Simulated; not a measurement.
**Calculated O-17 NMR of the central transition for Zn₂PHO₅**

Cell: a COD entry, its atoms then relaxed with PBE in this cell.

```cif
data_structure
_symmetry_space_group_name_H-M 'P 1'
_symmetry_Int_Tables_number 1
_cell_length_a 5.5517
_cell_length_b 5.7001
_cell_length_c 6.4707
_cell_angle_alpha 77.330
_cell_angle_beta 77.190
_cell_angle_gamma 86.880
_cell_volume 194.80
loop_
_atom_site_label
_atom_site_type_symbol
_atom_site_fract_x
_atom_site_fract_y
_atom_site_fract_z
_atom_site_occupancy
Zn1 Zn 0.61582 0.75163 0.49103 1
Zn2 Zn 0.38418 0.24837 0.50897 1
Zn3 Zn 0.97173 0.26050 0.18937 1
Zn4 Zn 0.02827 0.73950 0.81063 1
H5 H 0.56330 0.09424 0.17476 1
H6 H 0.43670 0.90576 0.82524 1
P7 P 0.16765 0.75076 0.27306 1
P8 P 0.83235 0.24924 0.72694 1
O9 O 0.23118 0.01008 0.14575 1
O10 O 0.76882 0.98992 0.85425 1
O11 O 0.05766 0.61305 0.13293 1
O12 O 0.94234 0.38695 0.86707 1
O13 O 0.40594 0.61778 0.32831 1
O14 O 0.59406 0.38222 0.67169 1
O15 O 0.02710 0.24700 0.51224 1
O16 O 0.97290 0.75300 0.48776 1
O17 O 0.63834 0.11068 0.29473 1
O18 O 0.36166 0.88932 0.70527 1
```

Sites (sets of like atoms) are named by element and the number of their first atom in this list.

Computed with an electronic-structure code: DFT, PBE, plane waves and PAW, scalar-relativistic, 420 eV cutoff, Γ-centred 4×4×4 k-points, Fermi–Dirac smearing 0.02 eV.

O-17 has I = 5/2 and Q = -25.58 mb (Pyykkö 2018); at 14.1 T its Larmor frequency is ν₀ = 81.4 MHz. Only the quadrupole interaction is simulated: positions count from each site's isotropic chemical shift, and shift anisotropy, dipolar and J coupling are left out.

Q: Simulate the second-order pattern (static powder, Gaussian broadening 1 kHz) of site O11 (1 P at 1.56 Å, 2 Zn at 2.03–2.09 Å; also 1 Zn at 3.18 Å).

A: The calculation gives C_Q = -5.67 MHz and η = 0.61, so ν_Q = 0.850 MHz and the centre of gravity lies at -32.7 ppm (-2.66 kHz).

(offset (kHz), height): (-13.98, 0), (-13.43, 2), (-12.87, 14), (-12.32, 31), (-11.76, 38), (-11.20, 40), (-10.65, 41), (-10.09, 43), (-9.54, 44), (-8.98, 46), (-8.42, 47), (-7.87, 49), (-7.31, 52), (-6.76, 54), (-6.20, 57), (-5.65, 61), (-5.09, 65), (-4.53, 71), (-3.98, 81), (-3.42, 95), (-2.87, 100), (-2.31, 90), (-1.76, 81), (-1.20, 78), (-0.64, 77), (-0.09, 77), (0.47, 75), (1.02, 72), (1.58, 79), (2.13, 97), (2.69, 91), (3.25, 61), (3.80, 46), (4.36, 41), (4.91, 38), (5.47, 35), (6.03, 28), (6.58, 13), (7.14, 2), (7.69, 0)

At O11 V_zz points along its shortest bond, to P (within 3°).

The relaxation (7 steps) took 3.4 min of wall time (3.4 min of CPU time) and 0.75 GiB at its peak, on 1 thread of Arm Neoverse V1 (aarch64; 8 cores open to the job, memory cap 3.0 GiB, no GPU), a shared host with a load of 0.5 a core.
